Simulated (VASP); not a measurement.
# CuCl (P6_3mc) in VASP: further runs

Runs on CuCl. Level: PBE. Tasks: relaxation of cell and atoms.

Program: VASP 6.6.1. These are calculated values, not measurements. Logs are shortened: lines on timing, memory, paths and dates and some standing lists are left out, and cuts for length are marked.

### Step 1. Starting point

The structure is hexagonal, space group P6_3mc (No. 186). The conventional cell has a = 3.910 Å, b = 3.910 Å, c = 6.420 Å, α = 90.00°, β = 90.00°, γ = 120.00°. Cu (site symmetry 3m) is surrounded by 4 Cl at 2.38 to 2.47 Å. Around Cl (site symmetry 3m) lie 4 Cu at 2.38 to 2.47 Å.

### Step 2. Relaxation of cell and atoms, PBE

Contents of INCAR:

```
PREC = Accurate
ENCUT = 300
EDIFF = 1E-6
ISMEAR = 0
SIGMA = 0.03
LREAL = False
LASPH = True
NELM = 80
ALGO = Normal
ISIF = 3
LWAVE = False
LCHARG = False
GGA = PE
IBRION = 2
NSW = 90
EDIFFG = -0.01
```

Contents of KPOINTS:

```
regular mesh
0
Gamma
  5 5 2
```

Contents of POSCAR:

```
CuCl
1.0
    3.9100000000      0.0000000000      0.0000000000
   -1.9550000000      3.3861593288      0.0000000000
    0.0000000000      0.0000000000      6.4200000000
Cu Cl
2 2
Direct
    0.3333333333      0.6666666667      0.0000000000
    0.6666666667      0.3333333333      0.5000000000
    0.3333333333      0.6666666667      0.3850000000
    0.6666666667      0.3333333333      0.8850000000
```

Potentials or basis: VASP PAW PBE potentials, release 64 (Cu, Cl).

Run with:

```sh
$ cat potpaw_PBE.64/Cu/POTCAR potpaw_PBE.64/Cl/POTCAR > POTCAR
$ mpirun -np 1 vasp_std > vasp.out
```

OUTCAR:

```text
PREC = Accurate
   ENCUT = 300
   EDIFF = 1E-6
   ISMEAR = 0
   LREAL = False
   LASPH = True
   NELM = 80
   ISIF = 3
   GGA = PE
   IBRION = 2
   NSW = 90
   EDIFFG = -0.01

 ion  position               nearest neighbor table
   1  0.333  0.667  0.000-   4 2.38   4 2.38   4 2.38   3 2.47
   2  0.667  0.333  0.500-   3 2.38   3 2.38   3 2.38   4 2.47
   3  0.333  0.667  0.385-   2 2.38   2 2.38   2 2.38   1 2.47
   4  0.667  0.333  0.885-   1 2.38   1 2.38   1 2.38   2 2.47

  LATTYP: Found a hexagonal cell.
 ALAT       =     3.9100000000
 C/A-ratio  =     1.6419437340

  Lattice vectors:

 A1 = (   3.9100000000,   0.0000000000,   0.0000000000)
 A2 = (  -1.9550000000,   3.3861593288,   0.0000000000)
 A3 = (   0.0000000000,   0.0000000000,   6.4200000000)

Analysis of symmetry for initial positions (statically):
=====================================================================
 Subroutine PRICEL returns:
 Original cell was already a primitive cell.

 Routine SETGRP: Setting up the symmetry group for a
 hexagonal supercell.

 Subroutine GETGRP returns: Found 12 space group operations
 (whereof  6 operations were pure point group operations)
 out of a pool of 24 trial point group operations.

The static configuration has the point symmetry C_3v.
 The point group associated with its full space group is C_6v.

Analysis of symmetry for dynamics (positions and initial velocities):
=====================================================================
 Subroutine PRICEL returns:
 Original cell was already a primitive cell.

 Routine SETGRP: Setting up the symmetry group for a
 hexagonal supercell.

 Subroutine GETGRP returns: Found 12 space group operations
 (whereof  6 operations were pure point group operations)
 out of a pool of 24 trial point group operations.

The dynamic configuration has the point symmetry C_3v.
 The point group associated with its full space group is C_6v.

 Subroutine INISYM returns: Found 12 space group operations
 (whereof  6 operations are pure point group operations),
 and found     1 'primitive' translations

----------------------------------------------------------------------------------------

                                     Primitive cell

  volume of cell :      85.0000

  direct lattice vectors                    reciprocal lattice vectors
     3.910000000  0.000000000  0.000000000     0.255754476  0.147659915  0.000000000
    -1.955000000  3.386159329  0.000000000     0.000000000  0.295319831  0.000000000
     0.000000000  0.000000000  6.420000000     0.000000000  0.000000000  0.155763240

  length of vectors
     3.910000000  3.910000000  6.420000000     0.295319831  0.295319831  0.155763240

  position of ions in fractional coordinates (direct lattice)
     0.333333333  0.666666667  0.000000000
     0.666666667  0.333333333  0.500000000
     0.333333333  0.666666667  0.385000000
     0.666666667  0.333333333  0.885000000

  ion indices of the primitive-cell ions
   primitive index   ion index
                 1           1
                 2           2
                 3           3
                 4           4

----------------------------------------------------------------------------------------

 KPOINTS: regular mesh

Automatic generation of k-mesh.
 Grid dimensions read from file:
 generate k-points for:    5    5    2

 Generating k-lattice:

  Cartesian coordinates                     Fractional coordinates (reciprocal lattice)
     0.051150895  0.029531983  0.000000000     0.200000000  0.000000000  0.000000000
     0.000000000  0.059063966  0.000000000     0.000000000  0.200000000  0.000000000
     0.000000000  0.000000000  0.077881620     0.000000000  0.000000000  0.500000000

  Length of vectors
     0.059063966  0.059063966  0.077881620

  Shift w.r.t. Gamma in fractional coordinates (k-lattice)
     0.000000000  0.000000000  0.000000000

 Subroutine IBZKPT returns following result:
 ===========================================

 Found     10 irreducible k-points:

 Following reciprocal coordinates:
            Coordinates               Weight
  0.000000  0.000000  0.000000      1.000000
  0.200000  0.000000  0.000000      6.000000
  0.400000  0.000000  0.000000      6.000000
  0.200000  0.200000  0.000000      6.000000
  0.400000  0.200000  0.000000      6.000000
  0.000000  0.000000  0.500000      1.000000
  0.200000  0.000000  0.500000      6.000000
  0.400000  0.000000  0.500000      6.000000
  0.200000  0.200000  0.500000      6.000000
  0.400000  0.200000  0.500000      6.000000
   k-points           NKPTS =     10   k-points in BZ     NKDIM =     10   number of bands    NBANDS=     22
   number of dos      NEDOS =    301   number of ions     NIONS =      4
   total plane-waves  NPLWV =  20736
   dimension x,y,z NGX =    24 NGY =   24 NGZ =   36
   dimension x,y,z NGXF=    48 NGYF=   48 NGZF=   72
   ions per type =               2   2
   NGX,Y,Z   is equivalent  to a cutoff of  10.20, 10.20,  9.32 a.u.
   NGXF,Y,Z  is equivalent  to a cutoff of  20.41, 20.41, 18.64 a.u.
 SYSTEM =  unknown system
   PREC   = accura    normal or accurate (medium, high low for compatibility)
   ISTART =      0    job   : 0-new  1-cont  2-samecut
   ICHARG =      2    charge: 1-file 2-atom 10-const
   ISPIN  =      1    spin polarized calculation?
   LNONCOLLINEAR =      F non collinear calculations
   LSORBIT =      F    spin-orbit coupling
   LASPH  =      T    aspherical Exc in radial PAW
   ENCUT  =  300.0 eV  22.05 Ry    4.70 a.u.   5.52  5.52  9.07*2*pi/ulx,y,z
   NELM   =     80;   NELMIN=  2; NELMDL= -5     # of ELM steps
   EDIFF  = 0.1E-05   stopping-criterion for ELM
   LREAL  =      F    real-space projection
   EDIFFG = -.1E-01   stopping-criterion for IOM
   NSW    =     90    number of steps for IOM
   IBRION =      2    ionic relax: 0-MD 1-quasi-New 2-CG
   NFREE  =      1    steps in history (QN), initial steepest desc. (CG)
   ISIF   =      3    stress and relaxation
   ISYM   =      2    0-nonsym 1-usesym 2-fastsym
   POTIM  = 0.5000    time-step for ionic-motion
   TEBEG  =    0.0;   TEEND  =   0.0 temperature during run
   PSTRESS=    0.0 pullay stress
   NELECT =      36.0000    total number of electrons
   NUPDOWN=      -1.0000    fix difference up-down
   EMIN   =  10.00;   EMAX   =-10.00  energy-range for DOS
   EFERMI =   0.00;   METHOD = LEGACY
   ISMEAR =     0;   SIGMA  =   0.03  broadening in eV -4-tet -1-fermi 0-gaus
   EFERMI_NEDOS =   21; number of points for ismear=-14 and -15
   IALGO  =     38    algorithm
   IMIX   =      4    mixing-type and parameters
     AMIX     =   0.40;   BMIX     =  1.00
     AMIX_MAG =   1.60;   BMIX_MAG =  1.00
  volume/ion in A,a.u.               =      21.25       143.40
  Fermi-wavevector in a.u.,A,eV,Ry     =   1.229427  2.323279 20.565067  1.511490
  Thomas-Fermi vector in A             =   2.364314
   LORBIT       =      0    0 simple, 1 ext, 2 COOP (PROOUT), +10 PAW based schemes
   GGA     = PE    functional components
   LHFCALC =     F    Hartree Fock is set to
   AEXX    =    0.0000 exact exchange contribution
   IVDW    =     0    specifies the selected vdW correction
   LEPSILON=     F    determine dielectric tensor
   LRPA    =     F    only Hartree local field effects (RPA)
 conjugate gradient relaxation of ions
 non-spin polarized calculation
 Gauss-broadening in eV      SIGMA  =   0.03
  energy-cutoff  :      300.00
  volume of cell :       85.00
 maximum number of plane-waves:      1038
 NGX is ok and might be reduce to    24
   NGX = 11   NGY = 11   NGZ = 19

--------------------------------------- Ionic step        1  -------------------------------------------

 number of electron      36.0000034 magnetization

 Free energy of the ion-electron system (eV)
  ---------------------------------------------------
  ext. energy  EPLUGINS =         0.00000000
  ---------------------------------------------------
  free energy    TOTEN  =       -12.62690911 eV

  energy without entropy =      -12.62690911  energy(sigma->0) =      -12.62690911

------------------------ aborting loop because EDIFF is reached ----------------------------------------

  FORCE on cell =-STRESS in cart. coord.  units (eV):
  Direction    XX          YY          ZZ          XY          YZ          ZX
  --------------------------------------------------------------------------------------
  -------------------------------------------------------------------------------------
  Total       -1.6158723     -1.6158723     -1.8710985     -0.0000000      0.0000000      0.0000000
  in kB      -30.4577946    -30.4577946    -35.2685863     -0.0000000      0.0000000      0.0000000
  external PRESSURE =     -32.0613918 kB  Pullay stress =       0.0000000 kB
[... 95 lines left out ...]
  FREE ENERGIE OF THE ION-ELECTRON SYSTEM (eV)
  ---------------------------------------------------
  free  energy   TOTEN  =       -12.6817320325 eV

  energy  without entropy=      -12.6817320325  energy(sigma->0) =      -12.68173203

[... ionic steps 4 to 14 ...]

--------------------------------------- Ionic step       15  -------------------------------------------

 number of electron      35.9999995 magnetization

------------------------ aborting loop because EDIFF is reached ----------------------------------------

  FORCE on cell =-STRESS in cart. coord.  units (eV):
  Direction    XX          YY          ZZ          XY          YZ          ZX
  --------------------------------------------------------------------------------------
  -------------------------------------------------------------------------------------
  Total        0.0407716      0.0407716     -0.0136435      0.0000000     -0.0000000      0.0000000
  in kB        0.8229249      0.8229249     -0.2753772      0.0000000     -0.0000000      0.0000000
  external PRESSURE =       0.4568242 kB  Pullay stress =       0.0000000 kB
[... 61 lines left out ...]
  energy  without entropy=      -12.6911588001  energy(sigma->0) =      -12.69115880

--------------------------------------- Ionic step       17  -------------------------------------------

 number of electron      35.9999996 magnetization

 Free energy of the ion-electron system (eV)
  ---------------------------------------------------
  ext. energy  EPLUGINS =         0.00000000
  ---------------------------------------------------
  free energy    TOTEN  =       -12.69115979 eV

  energy without entropy =      -12.69115979  energy(sigma->0) =      -12.69115979

 E-fermi :   4.0063     XC(G=0):  -9.3954

 val. band max:        3.8784851005   @ k =   0.0000   0.0000   0.0000
 cond. band min:       4.4428645394   @ k =   0.0000   0.0000   0.0000
 fundamental gap:      0.5643794389
 Fermi energy:         4.0062702329

 k-point     1 :       0.0000    0.0000    0.0000
  band No.  band energies     occupation
      1     -13.1640      2.00000
      2     -12.7231      2.00000
      3      -2.7995      2.00000
      4      -1.1005      2.00000
      5      -1.0058      2.00000
      6      -1.0058      2.00000
[... 270 lines left out ...]
  FREE ENERGIE OF THE ION-ELECTRON SYSTEM (eV)
  ---------------------------------------------------
  free  energy   TOTEN  =       -12.6911597875 eV

  energy  without entropy=      -12.6911597875  energy(sigma->0) =      -12.69115979

 reached required accuracy - stopping structural energy minimisation
```

Run time: 48 s. Hardware: 1 thread of Intel Xeon 6975P-C (Granite Rapids), shared host; peak memory 0.15 GiB.

These settings aren't checked as converged: the numbers below hold their error.

What came out:

```yaml
Free_energy: -12.6912 eV
Relaxed_volume: 19.87 Å³/atom
Relaxed_cell: a = 3.818 Å, b = 3.818 Å, c = 6.296 Å, α = 90.00°, β = 90.00°, γ = 120.00°
Space_group_after_relaxing_to_0.05_Å: P6_3mc (No. 186)
Energy_gained_by_relaxing: 16.1 meV/atom
Ionic_steps: 17
Largest_force_after_relaxing: 0.006 eV/Å
Band_gap_on_the_k_mesh: 0.56 eV, direct
```

Caveat: the k mesh is coarse (spacing up to 0.49 Å⁻¹), so the values aren't converged; the cutoff is under 1.25 times the usual one of these potentials, so pressure, stress and relaxed cells hold a basis-set (Pulay) error.

### Step 3. Relaxation of cell and atoms, PBE

This run uses another cell than the first one, of 19.87 Å³/atom, 0.935 times its volume.

INCAR, as its differences from that of step 2:

```diff
@@ -2,3 +2,3 @@
 ENCUT = 300
-EDIFF = 1E-6
+EDIFF = 1E-7
 ISMEAR = 0
@@ -15,2 +15,2 @@
 NSW = 90
-EDIFFG = -0.01
+EDIFFG = -0.005
```

KPOINTS is that of step 2.

Contents of POSCAR:

```
CuCl                                    
1.0
    3.8179520736     -0.0000000000      0.0000000000
   -1.9089760368      3.3064434862      0.0000000000
   -0.0000000000     -0.0000000000      6.2960685521
  Cu              Cl            
     2     2
Direct
     0.3333333332999970    0.6666666667000030    0.0075860048730704
     0.6666666667000030    0.3333333332999970    0.5075860048730705
     0.3333333332999970    0.6666666667000030    0.3774139951269276
     0.6666666667000030    0.3333333332999970    0.8774139951269275
```

Potentials or basis: VASP PAW PBE potentials, release 64 (Cu, Cl).

Run with:

```sh
$ cat potpaw_PBE.64/Cu/POTCAR potpaw_PBE.64/Cl/POTCAR > POTCAR
$ mpirun -np 1 vasp_std > vasp.out
```

OUTCAR:

```text
PREC = Accurate
   ENCUT = 300
   EDIFF = 1E-7
   ISMEAR = 0
   LREAL = False
   LASPH = True
   NELM = 80
   ISIF = 3
   GGA = PE
   IBRION = 2
   NSW = 90
   EDIFFG = -0.005

 ion  position               nearest neighbor table
   1  0.333  0.667  0.008-   3 2.33   4 2.35   4 2.35   4 2.35
   2  0.667  0.333  0.508-   4 2.33   3 2.35   3 2.35   3 2.35
   3  0.333  0.667  0.377-   1 2.33   2 2.35   2 2.35   2 2.35
   4  0.667  0.333  0.877-   2 2.33   1 2.35   1 2.35   1 2.35

  LATTYP: Found a hexagonal cell.
 ALAT       =     3.8179520736
 C/A-ratio  =     1.6490695616

  Lattice vectors:

 A1 = (   3.8179520736,   0.0000000000,   0.0000000000)
 A2 = (  -1.9089760368,   3.3064434862,   0.0000000000)
 A3 = (   0.0000000000,   0.0000000000,   6.2960685521)

Analysis of symmetry for initial positions (statically):
=====================================================================
 Subroutine PRICEL returns:
 Original cell was already a primitive cell.

 Routine SETGRP: Setting up the symmetry group for a
 hexagonal supercell.

 Subroutine GETGRP returns: Found 12 space group operations
 (whereof  6 operations were pure point group operations)
[... 146 lines left out ...]

--------------------------------------- Ionic step        1  -------------------------------------------

 number of electron      35.9999996 magnetization

 Free energy of the ion-electron system (eV)
  ---------------------------------------------------
  ext. energy  EPLUGINS =         0.00000000
  ---------------------------------------------------
  free energy    TOTEN  =       -12.66816276 eV

  energy without entropy =      -12.66816276  energy(sigma->0) =      -12.66816276

------------------------ aborting loop because EDIFF is reached ----------------------------------------

  FORCE on cell =-STRESS in cart. coord.  units (eV):
  Direction    XX          YY          ZZ          XY          YZ          ZX
  --------------------------------------------------------------------------------------
  -------------------------------------------------------------------------------------
  Total       -0.3239032     -0.3239032     -0.2628805      0.0000000      0.0000000      0.0000000
  in kB       -6.5292722     -6.5292722     -5.2991718      0.0000000      0.0000000      0.0000000
  external PRESSURE =      -6.1192387 kB  Pullay stress =       0.0000000 kB
[... 177 lines left out ...]
--------------------------------------- Ionic step        6  -------------------------------------------

 number of electron      36.0000000 magnetization

 Free energy of the ion-electron system (eV)
  ---------------------------------------------------
  ext. energy  EPLUGINS =         0.00000000
  ---------------------------------------------------
  free energy    TOTEN  =       -12.66977956 eV

  energy without entropy =      -12.66977956  energy(sigma->0) =      -12.66977956

 E-fermi :   4.1706     XC(G=0):  -9.4439

 val. band max:        3.9750088438   @ k =   0.0000   0.0000   0.0000
 cond. band min:       4.5579548659   @ k =   0.0000   0.0000   0.0000
 fundamental gap:      0.5829460221
 Fermi energy:         4.1706349740

 k-point     1 :       0.0000    0.0000    0.0000
  band No.  band energies     occupation
      1     -13.1192      2.00000
      2     -12.6686      2.00000
      3      -2.7608      2.00000
      4      -1.0465      2.00000
      5      -0.9499      2.00000
      6      -0.9499      2.00000
[... 270 lines left out ...]
  FREE ENERGIE OF THE ION-ELECTRON SYSTEM (eV)
  ---------------------------------------------------
  free  energy   TOTEN  =       -12.6697795605 eV

  energy  without entropy=      -12.6697795605  energy(sigma->0) =      -12.66977956

 reached required accuracy - stopping structural energy minimisation
```

OSZICAR:

```text
N       E                     dE             d eps       ncg     rms          rms(c)
DAV:   1     0.270448827936E+03    0.27045E+03   -0.11988E+04   440   0.134E+03
DAV:   2     0.199600382186E+02   -0.25049E+03   -0.24380E+03   440   0.327E+02
DAV:   3    -0.117970744576E+02   -0.31757E+02   -0.31353E+02   642   0.133E+02
[... 54 lines left out ...]
DAV:   1    -0.126698246731E+02   -0.81201E-04   -0.23074E-03   460   0.370E-01    0.455E-02
DAV:   2    -0.126697963158E+02    0.28357E-04   -0.10899E-04   640   0.133E-01    0.249E-02
DAV:   3    -0.126697796809E+02    0.16635E-04   -0.25044E-05   664   0.684E-02    0.627E-03
DAV:   4    -0.126697796201E+02    0.60816E-07   -0.41004E-06   634   0.215E-02    0.218E-03
DAV:   5    -0.126697795605E+02    0.59538E-07   -0.22734E-07   370   0.804E-03
   6 F= -.12669780E+02 E0= -.12669780E+02  d E =-.360423E-04
```

CONTCAR:

```text
CuCl
   1.00000000000000
     3.8038815170617979    0.0000000000000000   -0.0000000000000000
    -1.9019407585308989    3.2942580267921899    0.0000000000000000
     0.0000000000000000    0.0000000000000000    6.2805711732655674
  Cu              Cl
     2     2
Direct
     0.3333333332999970    0.6666666667000030    0.0075350062084250
     0.6666666667000030    0.3333333332999970    0.5075350062084250
     0.3333333332999970    0.6666666667000030    0.3774649937915730
     0.6666666667000030    0.3333333332999970    0.8774649937915731

  0.00000000E+00  0.00000000E+00  0.00000000E+00
  0.00000000E+00  0.00000000E+00  0.00000000E+00
  0.00000000E+00  0.00000000E+00  0.00000000E+00
  0.00000000E+00  0.00000000E+00  0.00000000E+00
```

Run time: 18 s. Hardware: 1 thread of Intel Xeon 6975P-C (Granite Rapids), shared host; peak memory 0.15 GiB.

These settings aren't checked as converged: the numbers below hold their error.

What came out:

| Quantity | Value |
| --- | --- |
| Free energy | -12.6698 eV |
| Relaxed volume | 19.68 Å³/atom |
| Relaxed cell | a = 3.804 Å, b = 3.804 Å, c = 6.281 Å, α = 90.00°, β = 90.00°, γ = 120.00° |
| Space group after relaxing (to 0.05 Å) | P6_3mc (No. 186) |
| Energy gained by relaxing | 0.4 meV/atom |
| Ionic steps | 6 |
| Band gap on the k mesh | 0.58 eV, direct |

Caveat: the k mesh is coarse (spacing up to 0.50 Å⁻¹), so the values aren't converged; the cutoff is under 1.25 times the usual one of these potentials, so pressure, stress and relaxed cells hold a basis-set (Pulay) error.
